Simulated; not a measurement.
TaSe2:

```
Ta Se
1.0
     3.50985    0.00000    0.00000
    -1.75492    3.03962    0.00000
     0.00000    0.00000    6.59960
Ta Se
1 2
Direct
  0.00000 0.00000 0.00000
  0.33333 0.66667 0.24661
  0.66667 0.33333 0.75339
```

The cell is a database's computed one.

Base run:

```yaml
Program: an electronic-structure code
Functional: PBE
Potentials_or_basis: built-in PAW
Cutoff: "420 eV (not typed: the program's choice for these potentials)"
k_mesh: 9 × 9 × 4
Occupations: fermi-dirac, width 0.05 eV
Spin: no spin polarisation
Hubbard_terms: Ta d U = 6.2 eV
```

Its results: band gap on the k mesh none (metal or under the smearing width); pressure 4.3 GPa; largest force 0.387 eV/Å.

Q: The run is repeated on the same cell with these changes: potentials or basis from built-in PAW to PseudoDojo standard (PBE files); cutoff from 420 eV (not typed: the program's choice for these potentials) to 1170 eV; hubbard terms from Ta d U = 6.2 eV to none; hubbard projectors from ortho-atomic (the default) to none. What comes out?

A: Band gap on the k mesh none (metal or under the smearing width); pressure 1.3 GPa; largest force 0.311 eV/Å.

Caveats: spin-orbit coupling is left out, which moves the levels of the heavy elements; this functional lacks dispersion, which binds the layers, so the pressure and a relaxed spacing across them are unreliable; U without spin polarisation on a metal has little footing (some runs).

Wall-clock times with 3 atoms in the input: PBE+U band structure, 7.7 s; PBE band structure, 22 s. They ran on 2 threads of Arm Neoverse V1. Launch command: `dft run input.yaml --threads 2 --pin off --max-ram 5120MiB --backend cpu --events-out ev --progress --plain --runs-dir out`. This isn't a like-for-like benchmark. The hosts were shared, and the program was a development build.
